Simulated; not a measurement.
**Varying the input for MoN**

All trials start from this input:

```yaml
crystal:
  lattice:
    - [2.8858438135, 0.0, 0.0]
    - [-1.4429219067, 2.4992140538, 0.0]
    - [0.0, 0.0, 2.85608]
  atoms:
    - { symbol: Mo, position: [0.0, 0.0, 0.0], spin: 1.0 }
    - { symbol: "N", position: [0.66666667, 0.33333333, 0.5] }
basis:
  ecutwfc: 420
kpoints:
  mp_grid: { grid: [6, 6, 6] }
hamiltonian:
  xc: pbe
scf:
  occupations: { method: gaussian, width: 0.1 }
  lower_state_search: "off"
output:
  forces: true
  stress: true
  eigenvalues: true
  populations: true
magnetization:
  spin_polarized: true
```

Command:

```bash
dft run input.yaml --threads 1 --pin off --max-ram 1331MiB --backend cpu --events-out ev --progress --plain --runs-dir out
```

The run converges in 18 SCF iterations on 28 irreducible k-points: pressure -3.36 GPa, no gap, cell moment 0.00 μB. It warns that the starting moments were lost.

The inputs are trials, many of them unsound on purpose. Their numbers show the effect of the settings and aren't properties of the material. Each trial's input is given as a difference from the reference's; energies are extrapolated to zero smearing where there is one, and pressure is positive in compression. Charged cells sit in a uniform background, and their pressures hang on that convention.

Trial 1:

```diff
 crystal:
   atoms:
-    - { symbol: Mo, position: [0.0, 0.0, 0.0], spin: 1.0 }
+    - { symbol: Mo, position: [0.0, 0.0, 0.0] }
 basis:
+  precision: f64
 scf:
-  occupations: { method: gaussian, width: 0.1 }
-  lower_state_search: "off"
+  occupations: { method: fermi_dirac, width: "600 K" }
 output:
-  populations: true
-magnetization:
-  spin_polarized: true
```

The run converges in 6 SCF iterations on 28 irreducible k-points: energy 0.02 meV per atom above the reference, pressure -3.32 GPa, no gap.

Trial 2:

```diff
 crystal:
   atoms:
-    - { symbol: Mo, position: [0.0, 0.0, 0.0], spin: 1.0 }
+    - { symbol: Mo, position: [0.0, 0.0, 0.0] }
 scf:
-  lower_state_search: "off"
 output:
-  populations: true
-magnetization:
-  spin_polarized: true
```

The run converges in 6 SCF iterations on 28 irreducible k-points: the reference's energy to 0.01 meV per atom, pressure -3.36 GPa, no gap.

Trial 3:

```diff
 crystal:
   atoms:
-    - { symbol: Mo, position: [0.0, 0.0, 0.0], spin: 1.0 }
+    - { symbol: Mo, position: [0.0, 0.0, 0.0] }
 hamiltonian:
+  dispersion: d4
 scf:
-  lower_state_search: "off"
 output:
-  populations: true
-magnetization:
-  spin_polarized: true
```

The run converges in 6 SCF iterations on 28 irreducible k-points: pressure -11.04 GPa, no gap.

Trial 4 (volume scaled):

```diff
 crystal:
   lattice:
-    - [2.8858438135, 0.0, 0.0]
-    - [-1.4429219067, 2.4992140538, 0.0]
-    - [0.0, 0.0, 2.85608]
+    - [2.7174922519, 0.0, 0.0]
+    - [-1.3587461259, 2.3534173248, 0.0]
+    - [0.0, 0.0, 2.689464771]
   atoms:
-    - { symbol: Mo, position: [0.0, 0.0, 0.0], spin: 1.0 }
+    - { symbol: Mo, position: [0.0, 0.0, 0.0] }
 kpoints:
-  mp_grid: { grid: [6, 6, 6] }
+  mp_grid: { kspacing: 0.97 }
 scf:
-  lower_state_search: "off"
 output:
-  populations: true
-magnetization:
-  spin_polarized: true
```

The run converges in 6 SCF iterations on 6 irreducible k-points: energy 644 meV per atom above the reference, pressure 96.34 GPa, no gap.

Trial 5:

```diff
 crystal:
   atoms:
-    - { symbol: Mo, position: [0.0, 0.0, 0.0], spin: 1.0 }
+    - { symbol: Mo, position: [0.0, 0.0, 0.0] }
+  symmetry: { detect: false }
+total_charge: -0.1
 basis:
-  ecutwfc: 420
+  ecutwfc: 200
+  ecutrho_ratio: 6
 kpoints:
-  mp_grid: { grid: [6, 6, 6] }
+  mp_grid: { grid: [3, 3, 2] }
 hamiltonian:
-  xc: pbe
+  xc: lda
 scf:
-  occupations: { method: gaussian, width: 0.1 }
-  lower_state_search: "off"
+  occupations: { method: fixed }
+  convergence: { dr2_threshold: "1e-11 eV" }
+  max_iter: 68
 output:
-  populations: true
-magnetization:
-  spin_polarized: true
```

The program refuses the input:

```text
Error: inconsistent input (total_charge, scf.occupations.method): -0.1 gives a fractional electron count (19.100) which fixed/explicit occupations and the σ = 0 step fill (a smearing width below the step floor) cannot realise — use a smearing method with a finite width, such as fermi_dirac, or give a charge that leaves a whole count
```

Next try, with these keys changed back:

```diff
 scf:
-  occupations: { method: fixed }
+  occupations: { method: gaussian, width: 0.1 }
```

The run converges in 9 SCF iterations on 10 irreducible k-points: pressure -29.57 GPa (with the neutralising background of the charged cell) (unreliable at so low a cutoff), no gap. It warns that the cutoff lies under the recommended one, 420 eV for these potentials.

Trial 6:

```diff
 crystal:
   atoms:
-    - { symbol: Mo, position: [0.0, 0.0, 0.0], spin: 1.0 }
+    - { symbol: Mo, position: [0.0, 0.0, 0.0] }
+total_charge: 0.25
 basis:
-  ecutwfc: 420
+  ecutwfc: "12 Ha"
 kpoints:
-  mp_grid: { grid: [6, 6, 6] }
+  mp_grid: { grid: [2, 4, 3] }
 scf:
-  occupations: { method: gaussian, width: 0.1 }
-  lower_state_search: "off"
+  occupations: { method: gaussian, width: "0.01 Ry" }
+  mixing: { algorithm: anderson, beta: 0.035 }
+  initial_density: { chi_scale: 0, normalization: atom }
+  max_iter: 96
 output:
-  populations: true
-magnetization:
-  spin_polarized: true
```

The run converges in 13 SCF iterations on 10 irreducible k-points: pressure 2.03 GPa (with the neutralising background of the charged cell), largest force 0.653 eV/Å, no gap. It warns that the cutoff lies under the recommended one, 420 eV for these potentials; that the mesh lowers the symmetry.

Trial 7:

```diff
 crystal:
   atoms:
-    - { symbol: Mo, position: [0.0, 0.0, 0.0], spin: 1.0 }
+    - { symbol: Mo, position: [0.0, 0.0, 0.0] }
 basis:
-  ecutwfc: 420
+  ecutwfc: 210
 scf:
-  lower_state_search: "off"
 output:
-  populations: true
```

The run converges in 12 SCF iterations on 28 irreducible k-points: energy 2.41 eV per atom above the reference, pressure -5.64 GPa (unreliable at so low a cutoff), no gap, cell moment 0.00 μB. It warns that the cutoff lies under the recommended one, 420 eV for these potentials; that no starting moments were given; that the state wasn't tested for a lower one.

Trial 8:

```diff
 crystal:
   atoms:
-    - { symbol: Mo, position: [0.0, 0.0, 0.0], spin: 1.0 }
+    - { symbol: Mo, position: [0.0, 0.0, 0.0] }
+total_charge: 0.1
 hamiltonian:
-  xc: pbe
+  xc: pw92
 scf:
-  lower_state_search: "off"
 output:
-  populations: true
-magnetization:
-  spin_polarized: true
```

The run converges in 6 SCF iterations on 28 irreducible k-points: pressure -17.50 GPa (with the neutralising background of the charged cell), no gap.

Wall-clock times with 2 atoms in the input, where recorded: LDA single point (2 runs), 1.2 to 1.9 s each; PBE+D4 single point, 2 s; PBE single point (6 runs), 0.94 to 7.4 s each. They ran on one thread (processor not recorded). Each time covers all that its run computed. The program was a development build.
